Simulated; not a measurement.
# Fe3Ge (Fm-3m): notebook, part 2 of 2

The steps go on from the part before.

**4. Relaxation of cell and atoms, PBEsol+D3(BJ)-ATM, collinear spin, ferromagnetic start**

The input, input.yaml:

```yaml
crystal:
  lattice:
    - [0.0, 2.8755854299, 2.8755854299]
    - [2.8755854299, 0.0, 2.8755854299]
    - [2.8755854299, 2.8755854299, 0.0]
  atoms:
    - { symbol: Ge, position: [0.0, 0.0, 0.0] }
    - { symbol: Fe, position: [0.75, 0.75, 0.75], spin: 3.0 }
    - { symbol: Fe, position: [0.25, 0.25, 0.25], spin: 3.0 }
    - { symbol: Fe, position: [0.5, 0.5, 0.5], spin: 3.0 }
hamiltonian:
  xc: pbesol
  pseudopotentials: { kind: paw }
  dispersion: d3bjatm
magnetization:
  spin_polarized: true
kpoints:
  mp_grid: { grid: [8, 8, 8] }
scf:
  occupations: { method: fermi_dirac, width: 0.05 }
output:
  forces: true
  stress: true
  eigenvalues: true
  write_density: true
  write_potential: true
  elf: true
  volumetric_format: npy
relax:
  f_tol: 0.01
  max_steps: 40
  cell: { stress_tol: 0.05 }
```

Started as:

```console
> dft run input.yaml --threads 2 --pin off --max-ram 5632MiB --backend cpu --events-out ev --progress --plain --runs-dir out
```

Run time: 28 s. Hardware: 2 threads of Intel Xeon Platinum 8259CL at 2.50GHz (Skylake/Cascade Lake), shared host; peak memory 0.5 GiB.

Results (log left out):

| Property | Result |
| --- | --- |
| Free energy | -17602.0750 eV |
| Relaxed volume | 10.95 Å³/atom |
| Relaxed cell | a = 3.956 Å, b = 3.956 Å, c = 3.956 Å, α = 60.00°, β = 60.00°, γ = 60.00° |
| Space group after relaxing (to 0.05 Å) | Fm-3m (No. 225) |
| Energy gained by relaxing | 51.0 meV/atom |
| Ionic steps | 6 |
| Pressure after relaxing | 0.0 GPa |
| Band gap on the k mesh | none (metal or under the smearing width) |
| Net moment | 4.99 μB per cell |
| Absolute moment | 5.30 μB per cell |
| Site moments | Ge -0.04; Fe +1.28, +2.51 μB |

Step by step:
```csv
step,energy change (eV),largest force (eV/Å),volume (Å³)
1,0.0000,0.0000,47.56
2,-0.1801,0.0000,45.02
3,-0.2022,0.0000,43.31
4,-0.2058,0.0000,43.76
5,-0.2058,0.0000,43.78
6,-0.2039,0.0000,43.78
```

Final structure:
```
CELL_PARAMETERS angstrom
0.00000 2.79746 2.79746
2.79746 0.00000 2.79746
2.79746 2.79746 0.00000
ATOMIC_POSITIONS crystal
Ge 0.00000 0.00000 0.00000
Fe 0.75000 0.75000 0.75000
Fe 0.25000 0.25000 0.25000
Fe 0.50000 0.50000 0.50000
```

Levels at points of the mesh, in eV from the Fermi level:
Spin up:
| k point | band 31 | band 32 | band 33 | band 34 | band 35 | band 36 |
| --- | --- | --- | --- | --- | --- | --- |
| (0.00, 0.00, 0.00) | -0.58 | -0.26 | -0.26 | 2.76 | 4.32 | 4.32 |
| (0.00, 0.00, -0.50) | -1.31 | -0.74 | -0.74 | -0.40 | 3.74 | 3.74 |
| (0.00, -0.50, -0.50) | -1.02 | -0.75 | -0.34 | -0.34 | -0.30 | 0.22 |
Spin down:
```
             k point  band 27  band 28  band 29  band 30  band 31  band 32
  (0.00, 0.00, 0.00)     0.61     0.61     0.61     1.33     1.33     1.35
 (0.00, 0.00, -0.50)    -0.71    -0.56    -0.56     0.95     0.95     1.21
(0.00, -0.50, -0.50)    -0.55    -0.55    -0.12     0.42     0.83     1.03
```

Caveat: the plane-wave basis is chosen anew once the cell has moved, so the energies of steps on either side of that aren't comparable; pairwise dispersion overbinds metals, which lowers pressure and volume; the PAW data sets come from PBE, with cores solved anew for the run's functional, which leaves a small shift of forces and pressure.

**5. Relaxation of cell and atoms, PBEsol+D4, collinear spin, ferromagnetic start**

Changes to input.yaml since step 4:

```diff
@@ -13,3 +13,3 @@
   pseudopotentials: { kind: paw }
-  dispersion: d3bjatm
+  dispersion: d4
 magnetization:
@@ -24,6 +24,2 @@
   eigenvalues: true
-  write_density: true
-  write_potential: true
-  elf: true
-  volumetric_format: npy
 relax:
```

Started as:

```console
> dft run input.yaml --threads 2 --pin off --max-ram 5632MiB --backend cpu --events-out ev --progress --plain --runs-dir out
```

Run time: 28 s. Hardware: 2 threads of Intel Xeon Platinum 8259CL at 2.50GHz (Skylake/Cascade Lake), shared host; peak memory 0.49 GiB.

Results (log left out):

| Quantity | Value |
| --- | --- |
| Free energy | -17601.6607 eV |
| Relaxed volume | 11.00 Å³/atom |
| Relaxed cell | a = 3.963 Å, b = 3.963 Å, c = 3.963 Å, α = 60.00°, β = 60.00°, γ = 60.00° |
| Space group after relaxing (to 0.05 Å) | Fm-3m (No. 225) |
| Energy gained by relaxing | 44.4 meV/atom |
| Ionic steps | 6 |
| Pressure after relaxing | 0.0 GPa |
| Band gap on the k mesh | none (metal or under the smearing width) |
| Net moment | 5.00 μB per cell |
| Absolute moment | 5.32 μB per cell |
| Site moments | Ge -0.04; Fe +1.29, +2.51 μB |

Step by step:
```
step  energy change (eV)  largest force (eV/Å)  volume (Å³)
   1              0.0000                0.0000        47.56
   2             -0.1557                0.0000        45.20
   3             -0.1759                0.0000        43.55
   4             -0.1793                0.0000        44.03
   5             -0.1793                0.0000        44.01
   6             -0.1775                0.0000        44.01
```

Final structure:
```
Ge Fe
1.0
     0.00000    2.80222    2.80222
     2.80222    0.00000    2.80222
     2.80222    2.80222    0.00000
Ge Fe
1 3
Direct
  0.00000 0.00000 0.00000
  0.75000 0.75000 0.75000
  0.25000 0.25000 0.25000
  0.50000 0.50000 0.50000
```

Levels at points of the mesh, in eV from the Fermi level:
Spin up:
| k point | band 30 | band 31 | band 32 | band 33 | band 34 | band 35 | band 36 | band 37 |
| --- | --- | --- | --- | --- | --- | --- | --- | --- |
| (0.00, 0.00, 0.00) | -0.59 | -0.59 | -0.27 | -0.27 | 2.71 | 4.29 | 4.29 | 4.29 |
| (0.00, 0.00, -0.50) | -1.31 | -1.31 | -0.75 | -0.75 | -0.41 | 3.71 | 3.71 | 3.75 |
| (0.00, -0.50, -0.50) | -1.44 | -1.02 | -0.76 | -0.35 | -0.35 | -0.31 | 0.21 | 3.86 |
Spin down:
| k point | band 26 | band 27 | band 28 | band 29 | band 30 | band 31 | band 32 | band 33 |
| --- | --- | --- | --- | --- | --- | --- | --- | --- |
| (0.00, 0.00, 0.00) | -1.73 | 0.61 | 0.61 | 0.61 | 1.32 | 1.32 | 1.35 | 1.35 |
| (0.00, 0.00, -0.50) | -1.58 | -0.70 | -0.55 | -0.55 | 0.95 | 0.95 | 1.21 | 1.21 |
| (0.00, -0.50, -0.50) | -1.65 | -0.54 | -0.54 | -0.11 | 0.42 | 0.83 | 1.03 | 1.27 |

Caveat: the plane-wave basis is chosen anew once the cell has moved, so the energies of steps on either side of that aren't comparable; pairwise dispersion overbinds metals, which lowers pressure and volume; the PAW data sets come from PBE, with cores solved anew for the run's functional, which leaves a small shift of forces and pressure.

**6. Relaxation of cell and atoms, PBEsol, collinear spin, ferromagnetic start**

Changes to input.yaml since step 5:

```diff
@@ -13,3 +13,2 @@
   pseudopotentials: { kind: paw }
-  dispersion: d4
 magnetization:
```

Potentials or basis: built-in PAW.

Started as:

```console
> dft run input.yaml --threads 2 --pin off --max-ram 5632MiB --backend cpu --events-out ev --progress --plain --runs-dir out
```

Log:

```text
Warning: RAYON_NUM_THREADS=2 ignored (pool sized by the plan → 2); use --threads N
Engine: dft, x86_64-unknown-linux-gnu
Pseudopotentials: kind: paw
Pseudopotential: Ge, paw, valence charge 14, recommended cutoff 420 eV (normal), Ge.paw
Pseudopotential: Fe, paw, valence charge 16, recommended cutoff 420 eV (normal), Fe.paw
Functional definition: PBEsol
  exchange = pbesol_x
  correlation = pbesol_c
Crystal: 4 atoms, lattice volume = 47.556 Å³
[... 157 lines left out ...]
--- Stress (GPa, compression-positive) ---
       -0.000664       0.000000      -0.000000
        0.000000      -0.000664       0.000000
       -0.000000       0.000000      -0.000664
  P = ⅓ Tr σ = -0.0007 GPa (-0.007 kbar)
--- Band table (eV; the first three rows and the last of 58) ---
  k-point 0 ↑: bands = ["-68.9296", "-67.6793", "-67.6628", "-35.1265", "-35.1265", "-35.1265", "-33.9273", "-33.9273", "-33.9273", "-33.8547", "-33.8547", "-33.8547", "-5.0876", "-5.0876", "-5.0876", "-5.0603", "-5.0603", "7.0619", "14.9156", "14.9156", "14.9716", "14.9716", "14.9716", "16.1393", "16.1393", "16.1393", "18.1649", "18.1649", "18.8296", "18.8296", "18.8296", "19.1401", "19.1401", "22.0168", "23.6453", "23.6453", "23.6453", "25.3836", "25.3836", "25.3836", "28.1100", "28.1100", "28.1100"]
  k-point 1 ↑: bands = ["-68.9293", "-67.6788", "-67.6635", "-35.1273", "-35.1273", "-35.1266", "-33.9243", "-33.9243", "-33.9224", "-33.8603", "-33.8570", "-33.8570", "-5.0881", "-5.0873", "-5.0873", "-5.0598", "-5.0598", "7.2720", "14.6358", "14.6358", "14.6858", "15.4040", "15.4040", "16.0862", "16.1239", "16.1239", "18.1381", "18.1381", "18.5501", "18.6656", "18.6656", "19.1384", "19.1384", "21.8593", "23.2923", "23.4635", "23.4635", "25.3476", "25.4736", "25.4736", "28.0776", "28.0776", "28.6411"]
  k-point 2 ↑: bands = ["-68.9286", "-67.6774", "-67.6655", "-35.1291", "-35.1291", "-35.1266", "-33.9161", "-33.9161", "-33.9109", "-33.8736", "-33.8637", "-33.8637", "-5.0892", "-5.0864", "-5.0864", "-5.0586", "-5.0586", "7.8660", "13.8859", "14.4884", "14.4884", "15.8611", "15.8611", "15.9235", "16.1941", "16.1941", "18.0473", "18.0473", "18.1411", "18.3613", "18.3613", "19.0270", "19.0270", "20.8752", "22.8959", "23.2047", "23.2047", "25.1511", "25.1511", "26.3657", "28.8411", "28.8411", "29.1585"]
  k-point 28 ↓: bands = ["-66.1454", "-66.1454", "-65.9787", "-32.5548", "-32.4762", "-32.4762", "-32.4549", "-32.3654", "-32.3651", "-32.1728", "-32.1728", "-32.1390", "-5.0980", "-5.0980", "-5.0909", "-5.0741", "-5.0684", "9.7995", "13.8686", "13.8686", "14.9724", "16.6173", "17.4987", "17.4987", "17.7734", "18.4538", "18.4538", "18.7014", "19.3990", "20.2251", "20.2414", "20.2414", "20.3475", "21.0048", "21.0048", "21.0516", "26.0475", "27.3071", "28.1430", "28.1430", "32.6467", "32.6467", "33.9170"]
--- Relaxed structure (5 steps of the walk, 5 accepted, 1 SCFs on fresh bases) ---
  F+E_penalty+E_count = -17600.68573872 eV   max|allowed force component| = 9.483e-17 eV/Å   (the final SCF, on the basis selected at the relaxed cell)
  cell:  # Å, volume = 44.6160 Å³
    - [-8.805439686513322e-34, 2.8150556045874566, 2.8150556045874566]
    - [2.8150556045874566, -4.983910877510368e-34, 2.8150556045874566]
    - [2.8150556045874566, 2.8150556045874566, -3.311991821382133e-34]
  atoms:
    - { symbol: Ge, position: [-5.086149517046212e-34, 4.654909269083702e-34, 2.028660519358524e-34] }
    - { symbol: Fe, position: [0.75, 0.75, 0.75] }
    - { symbol: Fe, position: [0.25, 0.25, 0.25] }
    - { symbol: Fe, position: [0.5, 0.5, 0.5] }
```

It took 26 s on 2 threads of Intel Xeon Platinum 8259CL at 2.50GHz (Skylake/Cascade Lake), shared host; peak memory 0.5 GiB.

What came out:

- Free energy: -17600.6857 eV
- Relaxed volume: 11.15 Å³/atom
- Relaxed cell: a = 3.981 Å, b = 3.981 Å, c = 3.981 Å, α = 60.00°, β = 60.00°, γ = 60.00°
- Space group after relaxing (to 0.05 Å): Fm-3m (No. 225)
- Energy gained by relaxing: 29.1 meV/atom
- Ionic steps: 6
- Pressure after relaxing: 0.0 GPa
- Band gap on the k mesh: none (metal or under the smearing width)
- Net moment: 5.04 μB per cell
- Absolute moment: 5.38 μB per cell
- Site moments: Ge -0.04; Fe +1.31, +2.53 μB

Step by step:
```csv
step,energy change (eV),largest force (eV/Å),volume (Å³)
1,0.0000,0.0000,47.56
2,-0.1000,0.0000,45.68
3,-0.1150,0.0000,44.19
4,-0.1178,0.0000,44.60
5,-0.1178,0.0000,44.62
6,-0.1164,0.0000,44.62
```

Final structure:
```xyz
4
Lattice="0.0000 2.8151 2.8151 2.8151 0.0000 2.8151 2.8151 2.8151 0.0000" Properties=species:S:1:pos:R:3 pbc="T T T"
Ge    0.0000    0.0000    0.0000
Fe    4.2226    4.2226    4.2226
Fe    1.4075    1.4075    1.4075
Fe    2.8151    2.8151    2.8151
```

Levels at points of the mesh, in eV from the Fermi level:
Spin up:
```
             k point  band 29  band 30  band 31  band 32  band 33  band 34  band 35  band 36  band 37  band 38
  (0.00, 0.00, 0.00)    -0.60    -0.60    -0.60    -0.29    -0.29     2.58     4.21     4.21     4.21     5.95
 (0.00, 0.00, -0.50)    -1.55    -1.33    -1.33    -0.76    -0.76    -0.44     3.62     3.62     3.63     4.91
(0.00, -0.50, -0.50)    -1.44    -1.44    -1.04    -0.77    -0.38    -0.38    -0.34     0.17     3.75     5.17
```
Spin down:
```tsv
k point	band 25	band 26	band 27	band 28	band 29	band 30	band 31	band 32	band 33	band 34
(0.00, 0.00, 0.00)	-1.69	-1.69	0.61	0.61	0.61	1.31	1.31	1.35	1.35	2.83
(0.00, 0.00, -0.50)	-1.55	-1.55	-0.69	-0.53	-0.53	0.94	0.94	1.20	1.20	1.22
(0.00, -0.50, -0.50)	-1.80	-1.60	-0.53	-0.53	-0.08	0.42	0.83	1.02	1.26	1.28
```

Caveat: the plane-wave basis is chosen anew once the cell has moved, so the energies of steps on either side of that aren't comparable; the PAW data sets come from PBE, with cores solved anew for the run's functional, which leaves a small shift of forces and pressure.

**7. Overview**

```tsv
level	target pressure (GPa)	gap on the mesh (eV)	pressure (GPa)	moment (μB)	relaxed volume (Å³/atom)
PBEsol	-	none	0.0	5.04	11.15
PBEsol+D3(BJ)	-	none	0.0	4.97	10.89
PBEsol+D3(BJ)-ATM	-	none	0.0	4.99	10.95
PBEsol+D4	-	none	0.0	5.00	11.00
PBEsol	0	none	0.0	5.04	11.15
```

Alike in all rows: task relaxation of cell and atoms; potentials or basis built-in PAW; spin collinear, ferromagnetic start; cell relaxed; k mesh 8 × 8 × 8; cutoff (eV) 420; smearing fermi-dirac 0.05 eV.

Caveats: the plane-wave basis is chosen anew once the cell has moved, so the energies of steps on either side of that aren't comparable; the PAW data sets come from PBE, with cores solved anew for the run's functional, which leaves a small shift of forces and pressure; pairwise dispersion overbinds metals, which lowers pressure and volume (some runs).

Total energies depend on the potentials used, so only differences within one code and one set of settings carry meaning.
